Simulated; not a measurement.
# K3P: the band gap up the ladder of functionals

The task here is to estimate one member of a computed series from the others.

Program: an electronic-structure code. PAW datasets, plane waves. Calculated at 0 K for a non-magnetic cell.

## Starting point

The cell was relaxed beforehand with r2SCAN.

The symmetry is P6_3/mmc (No. 194, hexagonal); conventional cell a = 5.674 Å, c = 10.035 Å, 34.98 Å³ an atom. Around K lie 4 P at 3.32–3.69 Å and 7 K at 3.40–3.69 Å; around K lie 3 P at 3.28 Å and 6 K at 3.69 Å; around P lie 11 K at 3.28–3.69 Å.

Structure file:

```cif
data_structure
_symmetry_space_group_name_H-M 'P6_3/mmc'
_symmetry_Int_Tables_number 194
_cell_length_a 5.6745
_cell_length_b 5.6745
_cell_length_c 10.0353
_cell_angle_alpha 90.000
_cell_angle_beta 90.000
_cell_angle_gamma 120.000
_cell_volume 279.84
loop_
_atom_site_label
_atom_site_type_symbol
_atom_site_symmetry_multiplicity
_atom_site_Wyckoff_symbol
_atom_site_fract_x
_atom_site_fract_y
_atom_site_fract_z
_atom_site_occupancy
K1 K 4 f 0.33333 0.66667 0.58084 1
K2 K 2 b 0.00000 0.00000 0.75000 1
P1 P 2 c 0.66667 0.33333 0.75000 1
```

Set-up of the first run:

The input, input.yaml:

```yaml
crystal:
  lattice:
    - [5.6744805208, 0.0, 0.0]
    - [-2.8372402604, 4.9142442843, 0.0]
    - [0.0, 0.0, 10.0353188049]
  atoms:
    - { symbol: K, position: [0.3333333333, 0.6666666667, 0.5808445069] }
    - { symbol: K, position: [0.6666666667, 0.3333333333, 0.0808445069] }
    - { symbol: K, position: [0.6666666667, 0.3333333333, 0.4191554931] }
    - { symbol: K, position: [0.3333333333, 0.6666666667, 0.9191554931] }
    - { symbol: K, position: [0.0, 0.0, 0.75] }
    - { symbol: K, position: [0.0, 0.0, 0.25] }
    - { symbol: P, position: [0.6666666667, 0.3333333333, 0.75] }
    - { symbol: P, position: [0.3333333333, 0.6666666667, 0.25] }
kpoints:
  mp_grid: { grid: [6, 6, 4] }
  band_path:
    path:
      - [[0.0, 0.0, 0.0], [0.5, 7.846824548217e-17, 6.697006684257e-19], [0.3333333333333, 0.3333333333333, 4.464671122864e-19], [0.0, 0.0, 0.0], [2.8854758536e-36, 4.049973331428e-36, 0.5], [0.5, 7.841474777034e-17, 0.5], [0.3333333333333, 0.3333333333333, 0.5], [2.8854758536e-36, 4.049973331428e-36, 0.5]]
      - [[0.5, 7.841474777034e-17, 0.5], [0.5, 7.846824548217e-17, 6.697006684257e-19]]
      - [[0.3333333333333, 0.3333333333333, 0.5], [0.3333333333333, 0.3333333333333, 4.464671122864e-19]]
    npoints: 10
hamiltonian:
  xc: pbe
scf:
  occupations: { method: fermi_dirac, width: 0.02 }
  n_extra_bands: 6
output:
  forces: true
  stress: true
  eigenvalues: true
  write_density: true
  write_potential: true
  elf: true
  volumetric_format: npy
```

Run with:

```console
dft run input.yaml --threads 2 --pin off --max-ram 29491MiB --backend cpu --events-out ev --progress --plain --runs-dir out
```

Steps of the session up to this table: PBE band path; Single point with r2SCAN; HSE06 at the same geometry; Single point with PBE0; LDA; DDH-PBE0 at the same geometry; Single point with r2SCANh.

One of the session's tables, all rows but one given; the rest of the session is left out.

| level | gap (eV) |
| --- | --- |
| PBE | 0.27 |
| r2SCAN | 0.61 |
| HSE06 | 0.84 |
| PBE0 | 1.44 |
| LDA | 0.14 |
| DDH-PBE0 | 0.87 |
| r2SCANh | ? |

**Question.** Estimate the row for r2SCANh.

The run gave: gap (eV): 1.00. In the column «gap (eV)» it lies between DDH-PBE0 (0.87) and PBE0 (1.44).

Meshes: PBE 6×6×4, r2SCAN 6×6×4, HSE06 6×6×2, PBE0 6×6×2, LDA 6×6×4, DDH-PBE0 6×6×2, r2SCANh 6×6×2

Against HSE06, PBE is short by 0.57 eV, at 33 % of it, and r2SCAN 73 %. PBE0 lies 0.60 eV above HSE06, which differs from it by screening the long-range exchange.

Limits of these values: Warnings in the runs' records: stress scf threshold loose, stress exchange threshold loose.

Timing: 7 timed runs behind this (inputs of 8 atoms) took 8.5 s to 5.9 min of wall time each (median 74 s), on 2 threads of AMD EPYC 7R13 (Zen 3), plus one NVIDIA H100 GPU for 4 of the runs. Among them: LDA single point, 8.5 s on 2 threads; r2SCAN single point, 14 s on 2 threads; PBE band structure, 14 s on 2 threads; HSE06 single point, 74 s on one NVIDIA H100 GPU, with 2 threads; PBE0 single point, 85 s on one NVIDIA H100 GPU, with 2 threads; r2SCANh single point, 2.6 min on one NVIDIA H100 GPU, with 2 threads. The times give a sense of scale, and aren't a controlled comparison. The hosts were shared, so the times are rough. The program was a development build.
